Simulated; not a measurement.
# BiBr₃, one structure, two calculations

Cell: a structure deposited in the COD.

Space group C2/m (No. 12); a = 7.2490, b = 12.5280, c = 6.8490 Å, β = 110.68°.

| site | Wyckoff | site symmetry | x | y | z |
| --- | --- | --- | --- | --- | --- |
| Bi | 4g | 2 | 0.5000 | 0.6750 | 0.0000 |
| Br3 | 4i | m | 0.2240 | 0.0000 | 0.2020 |
| Br5 | 8j | 1 | 0.7810 | 0.1810 | 0.2640 |

One atom of each set is listed; the run and its k-mesh use a cell of 8 atoms with edges of 7.24, 7.24, 6.85 Å.

First run. The numbers come from a DFT calculation (PBE, plane waves and PAW, scalar-relativistic, 420 eV cutoff, Γ-centred 6×6×5 k-points, Fermi–Dirac smearing 0.01 eV).

```csv
site,V_zz (10²¹ V/m²),η
Bi,-4.39,0.02
Br3,22.8,0.99
Br5,-22.7,0.08
```

Second run. The same atoms and settings, except that the functional is r2SCAN and the cutoff is 500 eV.

(1) What does the second run give?

Results:

(1) 

```json
{"site": "Bi", "V_zz": "-4.65", "η": "0.20", "change of V_zz": "-0.26"}
{"site": "Br3", "V_zz": "22.5", "η": "0.95", "change of V_zz": "-0.30"}
{"site": "Br5", "V_zz": "-21.9", "η": "0.09", "change of V_zz": "+0.73"}
```

The largest change of V_zz is on Br5, from -22.7 to -21.9. In per cent, |V_zz| changes by +6 on Bi, -3 to -1 on Br (all sites that start above 0.5). Where |V_zz| stays above 0.1, η moves most on Bi, from 0.02 to 0.20.

Spin–orbit coupling is left out, which by the program's warning shifts gradients at and beside Bi by some per cent, and by up to a factor of two.
For the first run: At this cell the principal stresses reach 5 GPa in size with PBE, which can matter for small gradients. The largest force is 1.3 eV/Å, so the atoms aren't at the calculated equilibrium and relaxing them would move these values.
For the second run: The largest force is 1.2 eV/Å, so the atoms aren't at the calculated equilibrium and relaxing them would move these values.

Timing: of two timed runs behind this (inputs of 8 atoms), the shorter took 52 s of wall time and the longer 1.8 min, on one thread of Arm Neoverse V2. Launch command: `dft run input.yaml --threads 1 --pin off --max-ram 3072MiB --backend cpu --events-out ev --progress --plain --runs-dir out`. The hosts were shared, and the program was a development build.
